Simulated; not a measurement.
AgSbO3 (Fd-3m): the band gap by level of theory

All numbers come from a plane-wave code. No magnetic order and no zero-point or thermal motion.

The cell is AgSbO3 (Fd-3m) from a database structure; cell and atoms were relaxed with r2SCAN. It is cubic, Fd-3m (No. 227); conventional cell a = 10.285 Å, 13.60 Å³ an atom. Ag has 6 O at 2.56 Å; Sb has 6 O at 1.97 Å; O has 2 Sb at 1.97 Å and 2 Ag at 2.56 Å.

```
CELL_PARAMETERS angstrom
0.00000 5.14254 5.14254
5.14254 0.00000 5.14254
5.14254 5.14254 0.00000
ATOMIC_POSITIONS crystal
Ag 0.12500 0.62500 0.62500
Ag 0.62500 0.12500 0.62500
Ag 0.62500 0.62500 0.12500
Ag 0.62500 0.62500 0.62500
Sb 0.62500 0.12500 0.12500
Sb 0.12500 0.62500 0.12500
Sb 0.12500 0.12500 0.62500
Sb 0.12500 0.12500 0.12500
O 0.19933 0.19933 0.80067
O 0.80067 0.80067 0.19933
O 0.19933 0.80067 0.19933
O 0.80067 0.19933 0.80067
O 0.80067 0.19933 0.19933
O 0.19933 0.80067 0.80067
O 0.05067 0.05067 0.44933
O 0.44933 0.44933 0.05067
O 0.05067 0.44933 0.05067
O 0.44933 0.05067 0.44933
O 0.44933 0.05067 0.05067
O 0.05067 0.44933 0.44933
```

Relaxed lattice by functional, symmetry kept:
```json
{"functional": "PBE", "k mesh": "4×4×4", "a (Å)": "10.430", "volume (Å³/atom)": "14.18"}
{"functional": "r2SCAN", "k mesh": "4×4×4", "a (Å)": "10.285", "volume (Å³/atom)": "13.60"}
```

Gaps on the r2SCAN cell, each the least over its mesh and the special points:
```tsv
level	k mesh	gap (eV)	kind	edges	least direct gap (eV)
PBE	4×4×4	0.42	direct	Γ	0.42
PBE+SOC	4×4×4	0.30	direct	Γ	0.30
r2SCAN	4×4×4	0.95	direct	Γ	0.95
HSE06	4×4×4	2.11	indirect	L → Γ	2.12
PBE0	4×4×4	2.82	indirect	L → Γ	2.84
```
PBE, PBE+SOC: smearing of 0.02 eV; the others have fixed occupations.
Wave cutoffs: 420 eV, 500 eV (r2SCAN).

With HSE06 the valence top lies at L and the conduction bottom at Γ, 2.11 eV higher; the smallest vertical gap, at Γ, is 2.12 eV. Least and direct gap differ so little that the kind isn't settled. Spin-orbit coupling changes the PBE gap by -0.12 eV, to 0.30 eV.

r2SCAN covers 31 % of the step from PBE to HSE06. For gaps to 0.1 eV, spin-orbit coupling (up to 0.12 eV here) has to be included. Direct and least gap lie within 0.04 eV at some levels, so the kind of gap isn't settled.

r2SCAN (ground state on 4×4×4): ε∞: 4.25 in all directions. Born charges, averaged over directions: Ag +1.37, Sb +4.97, O -2.11 e. The program notes that the ground state's band table doesn't vouch for all the bands that the response reads.

Only the levels marked +SOC include spin-orbit coupling.

Gaps or overlaps of about a tenth of an eV are at the limit of these meshes: between the points read a gap can be smaller or closed.

Run times: 8 timed runs behind this (inputs of 20 atoms) took 19 s to 4.6 min of wall time each (median 35 s), on one NVIDIA H100 GPU, with 2 threads of AMD EPYC 7R13 (Zen 3). Of these: r2SCAN single point, 19 s; PBE band structure, 23 s; r2SCAN relaxation, 35 s; PBE relaxation, 35 s; HSE06 single point, 4.3 min; PBE0 single point, 4.6 min. Each time covers all that its run computed. The hosts were shared, so the times are rough. The program was a development build.
